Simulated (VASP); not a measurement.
The system is SrAlSi.

```xyz
3
Lattice="4.2498 0.0000 0.0000 -2.1249 3.6804 0.0000 0.0000 0.0000 4.7795" Properties=species:S:1:pos:R:3 pbc="T T T"
Sr    0.0000    0.0000    0.0000
Al    2.1249    1.2268    2.3897
Si    0.0000    2.4536    2.3897
```

Measurements of this composition are mostly on another form, of space group No. 191.

| Property | Result |
| --- | --- |
| Program | VASP 6.6.1 |
| Task | relaxation of cell and atoms |
| Functional | PBEsol |
| Potentials or basis | VASP PAW PBE potentials, release 64 (Sr_sv, Al, Si) |
| Cutoff | 520 eV |
| k mesh | 3 × 3 × 2 |
| Occupations | gaussian, width 0.02 eV |
| Spin | no spin polarisation |

At the start: pressure -1.0 GPa; volume 24.92 Å³/atom.

Task: How do energy, volume and symmetry change on relaxing?

Result: Over 9 steps the energy falls by 5.2 meV/atom and the volume is 24.20 Å³/atom (-2.9 %); space group P-6m2 (No. 187, to 0.05 Å).

The path:
| step | energy change (eV) | largest force (eV/Å) | pressure (GPa) | volume (Å³) |
| --- | --- | --- | --- | --- |
| 1 | 0.0000 | 0.0000 | -1.01 | 74.76 |
| 2 | -0.0124 | 0.0000 | -0.03 | 73.06 |
| 3 | -0.0137 | 0.0000 | 0.39 | 72.37 |
| 4 | -0.0156 | 0.0000 | -0.07 | 72.69 |
| 5 | -0.0157 | 0.0000 | -0.03 | 72.66 |
| 6 | -0.0157 | 0.0000 | -0.02 | 72.65 |
| 7 | -0.0157 | 0.0000 | 0.00 | 72.62 |
| 8 | -0.0157 | 0.0000 | 0.01 | 72.61 |
| 9 | -0.0157 | 0.0000 | 0.00 | 72.61 |

Final structure:
```
CELL_PARAMETERS angstrom
4.25110 0.00000 0.00000
-2.12555 3.68156 0.00000
0.00000 0.00000 4.63967
ATOMIC_POSITIONS crystal
Sr 0.00000 0.00000 0.00000
Al 0.66667 0.33333 0.50000
Si 0.33333 0.66667 0.50000
```

Caveat: the k mesh is coarse (spacing up to 0.66 Å⁻¹), so the values aren't converged; the PAW data sets were made with another functional, which shifts forces and pressure a little.

Time and hardware: the PBEsol cell relaxation behind this (3 atoms in its input) took 28 s of wall time on one MPI rank of Intel Xeon 6975P-C (Granite Rapids). Launch command: `mpirun -np 1 vasp_std > vasp.out`. The host was shared with other jobs.
